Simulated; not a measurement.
**TiRu: stress in a strained cell**

Aim: deform TiRu (zz strain of -2 %) and compute stress, forces and field gradients with LAPW, PAW and all-electron datasets made for the crystal.

Computed with an electronic-structure code (DFT PBEsol, scalar-relativistic, unless a step's input says otherwise).

**1. The system as given**

The structure is cubic, space group Pm-3m (No. 221). The conventional cell has a = 3.067 Å, b = 3.067 Å, c = 3.067 Å, α = 90.00°, β = 90.00°, γ = 90.00°. Around Ti (site symmetry m-3m) lie 8 Ru at 2.66 Å. Ru (site symmetry m-3m) is surrounded by 8 Ti at 2.66 Å.

Structure file:

```cif
data_structure
_symmetry_space_group_name_H-M 'Pm-3m'
_symmetry_Int_Tables_number 221
_cell_length_a 3.0670
_cell_length_b 3.0670
_cell_length_c 3.0670
_cell_angle_alpha 90.000
_cell_angle_beta 90.000
_cell_angle_gamma 90.000
_cell_volume 28.85
loop_
_atom_site_label
_atom_site_type_symbol
_atom_site_symmetry_multiplicity
_atom_site_Wyckoff_symbol
_atom_site_fract_x
_atom_site_fract_y
_atom_site_fract_z
_atom_site_occupancy
Ti1 Ti 1 b 0.50000 0.50000 0.50000 1
Ru1 Ru 1 a 0.00000 0.00000 0.00000 1
```

The file gives the conventional cell by its symmetry; the runs use the cell typed in the input.

Atoms are numbered in the order of the input: Ti1, Ru2.

**2. After the deformation**

Space group Pm-3m before, P4/mmm after.

**3. LAPW, all electrons**

Input file input.yaml:

```yaml
crystal:
  lattice:
    - [3.067, 0.0, 0.0]
    - [0.0, 3.067, 0.0]
    - [0.0, 0.0, 3.00566]
  atoms:
    - { symbol: Ti, position: [0.5, 0.5, 0.5] }
    - { symbol: Ru, position: [0.0, 0.0, 0.0] }
kpoints:
  mp_grid: { grid: [12, 12, 12] }
  band_path:
    path:
      - [0.0, 0.0, 0.0]
      - [0.0, 0.5, 0.0]
      - [0.5, 0.5, 0.0]
      - [0.0, 0.0, 0.0]
      - [0.0, 0.0, 0.5]
      - [0.0, 0.5, 0.5]
      - [0.5, 0.5, 0.5]
      - [0.0, 0.0, 0.5]
      - [0.0, 0.5, 0.0]
    npoints: 5
scf:
  occupations: { method: fermi_dirac, width: 0.05 }
hamiltonian:
  xc: pbesol
  pseudopotentials: { kind: all_electron, lapw: { basis_error: 0.0005 } }
output:
  forces: true
  stress: true
  eigenvalues: true
```

The run is started by

```sh
> dft run input.yaml --threads 1 --pin off --max-ram 3072MiB --backend cpu --events-out ev --progress --plain --runs-dir out
```

Log, cut to the lines that bear on the results:

```text
LAPW: plane waves up to 8.786 Å⁻¹, error target 5.0e-4 eV per atom; small_component_spin mean_spin; Ti in spheres of 1.299 Å, 12 of its electrons in bands, Dirac shells []; Ru in spheres of 1.340 Å, 32 of its electrons in bands, Dirac shells []
[...]
Pseudopotentials: kind: all_electron
Pseudopotential: Ti, LAPW, valence charge 12, Koelling and Harmon's equation, gaussian nucleus
Pseudopotential: Ru, LAPW, valence charge 32, Koelling and Harmon's equation, gaussian nucleus
Functional definition: PBEsol
[...]
Crystal: 2 atoms, lattice volume = 28.273 Å³
Basis set: ecut = 294.1211775807543 eV, 333 PW (Γ), exchange–correlation at level 2
Bands: 27, of which v1, the nominal top of the filled ones, is band 22 counted from 1 (21 counted from 0)
Symmetry: 16 space group operations
Space group: P4/mmm (ITA 123), of the structure as read, at distance tolerance 3.0e-5 Å
k-points: 196 of 1728
[...]
SCF iter   1: F=—  HF=-146443.414993 eV  |F-HF|=—  |Δ(HF+E_count)|=         —  Δρ=6.88e-2  dr2=1.58e0  ethr=3.59e-3  ⟨swp⟩=2.0  Hψ=34367  notcnv=0
[...]
the basis was enlarged: its passes take 1.3 MiB over the memory plan, 1 of 1 planned eigensolver slots
[...]
SCF iter  10: F=-146442.098332 eV  HF=-146442.098332 eV  |F-HF|=8.15e-10  |Δ(HF+E_count)|=   6.83e-7  Δρ=1.26e-5  dr2=4.29e-8  ethr=9.18e-9  ⟨swp⟩=2.0  Hψ=15909  notcnv=0
[...]
NSCF: frozen V_eff on 41 k-points
SCF converged after 10 iterations
Free energy (F): -146442.098332 eV
[...]
E sigma→0 (E₀):  -146442.096254 eV
Entropy (-TS):   -0.004155 eV (-2.078 meV/atom)
Fermi energy:    20.985299 eV
[...]
--- Forces (eV/Å), atoms counted from 1 ---
  atom   1  Ti    -0.00000000     0.00000000     0.00000000
  atom   2  Ru    -0.00000000     0.00000000     0.00000000
[...]
--- Stress (GPa, compression-positive) ---
       -2.232567       0.000000       0.000000
        0.000000      -2.232567       0.000000
        0.000000       0.000000       4.257560
  P = ⅓ Tr σ = -0.0692 GPa (-0.692 kbar)
--- Band table (eV; the first three rows and the last of 196) ---
[...]
```

Wall time 69 s (1 thread of Arm Neoverse V2, shared host); peak memory 0.78 GiB.

This run gives: pressure -0.07 GPa; no gap.

**4. PAW on the default files**

Input file input.yaml:

```yaml
crystal:
  lattice:
    - [3.067, 0.0, 0.0]
    - [0.0, 3.067, 0.0]
    - [0.0, 0.0, 3.00566]
  atoms:
    - { symbol: Ti, position: [0.5, 0.5, 0.5] }
    - { symbol: Ru, position: [0.0, 0.0, 0.0] }
kpoints:
  mp_grid: { grid: [12, 12, 12] }
scf:
  occupations: { method: fermi_dirac, width: 0.05 }
hamiltonian:
  xc: pbesol
  pseudopotentials: { kind: paw }
output:
  forces: true
  stress: true
  eigenvalues: true
  efg: { contact_densities: true }
```

The run is started by

```sh
> dft run input.yaml --threads 1 --pin off --max-ram 3072MiB --backend cpu --events-out ev --progress --plain --runs-dir out
```

Log, cut to the lines that bear on the results:

```text
Ru: output.efg is read without spin–orbit coupling, which moves field gradients at and beside such atoms by some per cent and up to a factor of two; PAW files take it under magnetization.noncollinear and magnetization.spin_orbit
[...]
Pseudopotentials: kind: paw
Pseudopotential: Ti, paw, valence charge 12, recommended cutoff 420 eV (normal)
Pseudopotential: Ru, paw, valence charge 16, recommended cutoff 420 eV (normal)
[... 1 set-up line as earlier in the session ...]
[...]
Crystal: 2 atoms, lattice volume = 28.273 Å³
Basis set: ecut = 420 eV, 547 PW (Γ), exchange–correlation on 48×48×48 points (8 copies of the dense FFT grid, shifted against one another)
Bands: 18, of which v1, the nominal top of the filled ones, is band 14 counted from 1 (13 counted from 0)
[... 2 set-up lines as earlier in the session ...]
k-points: 196 of 1728
[...]
  atom   1  Ti     0.00000000     0.00000000     0.00000000
  atom   2  Ru    -0.00000000     0.00000000     0.00000000
[...]
--- Stress (GPa, compression-positive) ---
       -2.198072       0.000000       0.000000
        0.000000      -2.198072       0.000000
        0.000000       0.000000       4.286658
  P = ⅓ Tr σ = -0.0365 GPa (-0.365 kbar)
--- PAW observables at the nuclei: V_zz in 10²¹ V/m², potentials from the cell's mean, atoms counted from 1 ---
  atom   1  Ti V_zz =    -0.056886   η = 0.0000   by run symmetry: allowed
            electrostatic potential = -2538.192990 V   contact ρ = 56646.762542 e/Å³
  atom   2  Ru V_zz =    -2.276772   η = 0.0000   by run symmetry: allowed
            electrostatic potential = -6800.884708 V   contact ρ = 718384.102581 e/Å³
--- Band table (eV; the first three rows and the last of 196) ---
  k-point 0: bands = ["-53.0018", "-37.2164", "-22.9880", "-22.9880", "-22.9432", "-13.4568", "-13.4568", "-13.4355", "12.3099", "14.4947", "14.5425", "17.9743", "18.1640", "18.1640", "21.0639", "21.2825", "22.9674", "22.9674"]
[...]
```

It took 6.9 s on 1 thread of Arm Neoverse V2, shared host; peak memory 0.41 GiB.

This run gives: pressure -0.04 GPa; no gap; Vzz Ti1 -0.06 (η = 0.00), Ru2 -2.28 (η = 0.00) (10²¹ V/m²).

**5. All-electron PAW on datasets made for the crystal**

Edit input.yaml of step 4 so:

```diff
@@ -14,3 +14,3 @@
   xc: pbesol
-  pseudopotentials: { kind: paw }
+  pseudopotentials: { kind: all_electron, datasets: crystal }
 output:
```

The run is started by

```sh
> dft run input.yaml --threads 1 --pin off --max-ram 3072MiB --backend cpu --events-out ev --progress --plain --runs-dir out
```

Log, cut to the lines that bear on the results:

```text
[...]
band count auto-derived: 13 (N_el = 12.0; filled up to band 6; 10 by the electrons, moments and atoms)
Ru: output.efg is read without spin–orbit coupling, which moves field gradients at and beside such atoms by some per cent and up to a factor of two; PAW files take it under magnetization.noncollinear and magnetization.spin_orbit
[...]
[... 1 set-up line as earlier in the session ...]
Pseudopotential: Ti, paw, valence charge 12, recommended cutoff 340 eV (normal), Koelling and Harmon's equation, gaussian nucleus
Pseudopotential: Ru, paw, valence charge 16, recommended cutoff 340 eV (normal), Koelling and Harmon's equation, gaussian nucleus
[... 1 set-up line as earlier in the session ...]
[...]
Crystal: 2 atoms, lattice volume = 28.273 Å³
Basis set: ecut = 340 eV, 421 PW (Γ), exchange–correlation on 40×40×40 points (8 copies of the dense FFT grid, shifted against one another)
[...]
  atom   1  Ti     0.00000000    -0.00000000     0.00000000
  atom   2  Ru    -0.00000000     0.00000000     0.00000000
[...]
--- Stress (GPa, compression-positive) ---
       -2.230175       0.000000       0.000000
        0.000000      -2.230175       0.000000
        0.000000       0.000000       4.260361
  P = ⅓ Tr σ = -0.0667 GPa (-0.667 kbar)
  It holds what live shells' own plane waves past their cutoff add
--- PAW observables at the nuclei: V_zz in 10²¹ V/m², potentials from the cell's mean, atoms counted from 1 ---
  atom   1  Ti V_zz =    -0.059917   η = 0.0000   by run symmetry: allowed
            electrostatic potential = -2536.685705 V   contact ρ = 56693.709922 e/Å³
  atom   2  Ru V_zz =    -2.360165   η = 0.0000   by run symmetry: allowed
            electrostatic potential = -6799.193277 V   contact ρ = 718412.585539 e/Å³
--- Band table (eV; the first three rows and the last of 196) ---
  k-point 0: bands = ["13.6415", "15.8271", "15.8747", "19.3081", "19.4977", "19.4977", "22.3988", "22.6176", "24.3009", "24.3009", "24.3416"]
[...]
```

Run time: 18 s. Hardware: 1 thread of Arm Neoverse V2, shared host; peak memory 0.64 GiB.

Read from it: pressure -0.07 GPa; no gap; Vzz Ti1 -0.06 (η = 0.00), Ru2 -2.36 (η = 0.00) (10²¹ V/m²).

**6. Stress and forces compared**

Stress (GPa, compression positive):

```csv
method,xx,yy,zz,yz,xz,xy
LAPW,-2.23,-2.23,4.26,0.00,0.00,0.00
PAW,-2.20,-2.20,4.29,0.00,0.00,0.00
crystal datasets,-2.23,-2.23,4.26,0.00,0.00,0.00
```

| method | pressure (GPa) | Vzz Ti1 (10²¹ V/m²) | Vzz Ru2 (10²¹ V/m²) | SCF cycles, all passes |
| --- | --- | --- | --- | --- |
| LAPW | -0.07 | – | – | 10 |
| PAW | -0.04 | -0.06 | -2.28 | 6 |
| crystal datasets | -0.07 | -0.06 | -2.36 | 10 |

**7. Outcome**

| quantity | value |
| --- | --- |
| pressure | LAPW -0.07, PAW -0.04, crystal datasets -0.07 GPa |
| largest shear or deviatoric stress (LAPW) | 4.33 GPa |

What this shows: The largest part of the stress beyond the pressure is 4.33 GPa in size, in the zz component; the atoms are carried along and not relaxed. No run of the undeformed cell stands beside it, so the pressure holds what the given cell had before the change. PAW: stress within 0.03 GPa of LAPW. Crystal datasets: stress within 0.01 GPa of LAPW.
